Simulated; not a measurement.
**CaNi2 under changes of volume**

One of the cells (15.073 Å³/atom); the others are scaled copies at fixed shape and fractional positions:

```
Ni Ca
1.0
     0.00000    3.56266    3.56266
     3.56266    0.00000    3.56266
     3.56266    3.56266    0.00000
Ni Ca
4 2
Direct
  0.12500 0.12500 0.62500
  0.12500 0.62500 0.12500
  0.62500 0.12500 0.12500
  0.12500 0.12500 0.12500
  0.75000 0.75000 0.75000
  0.50000 0.50000 0.50000
```

The cell is a database's computed one.

```yaml
Program: an electronic-structure code
Functional: PBE
Potentials_or_basis: built-in PAW earlier set
Cutoff: "920 eV (not typed: the program's choice for these potentials)"
k_mesh: 7 × 7 × 7
Occupations: fermi-dirac, width 0.05 eV
Spin: collinear spin, ferromagnetic start
Starting_moments: "[1.0, 1.0, 1.0, 1.0, 0.0, 0.0] μB"
```

| volume (Å³/atom) | energy over the lowest point (meV/atom) | pressure (GPa) |
| --- | --- | --- |
| 14.169 | 39.51 | 10.3 |
| 14.470 | ? | ? |
| 14.772 | 11.00 | 5.1 |
| 15.073 | 3.54 | 2.9 |
| 15.375 | 0.00 | 1.0 |
| 15.676 | 0.00 | -0.8 |
| 15.978 | 3.18 | -2.4 |

Q: What does the run at 14.470 Å³/atom give?

A: Energy over the lowest point 22.83 meV/atom; pressure 7.6 GPa.

Worked out: A Birch-Murnaghan fit of order 3 (a polynomial in V^(-2/3)) to the other rows has its minimum at 15.52 Å³/atom with B0 = V·E''(V) = 92 GPa and B' = 4.4. It gives 22.85 meV/atom at 14.470 Å³/atom, against the run's 22.83, and -dE/dV = 7.5 GPa, against 7.6.

Energies are extrapolated to zero smearing.

Caveats: the starting moments weren't kept.

Timing: 7 timed runs behind this (PBE single point; inputs of 6 atoms) took 83 s to 2.3 min of wall time each (median 97 s), on 2 threads of Intel Xeon at 2.5 GHz (Skylake/Cascade Lake). Launch command: `dft run input.yaml --threads 2 --pin off --max-ram 5120MiB --backend cpu --events-out ev --progress --plain --runs-dir out`. The hosts were shared with other jobs. The program was a development build.
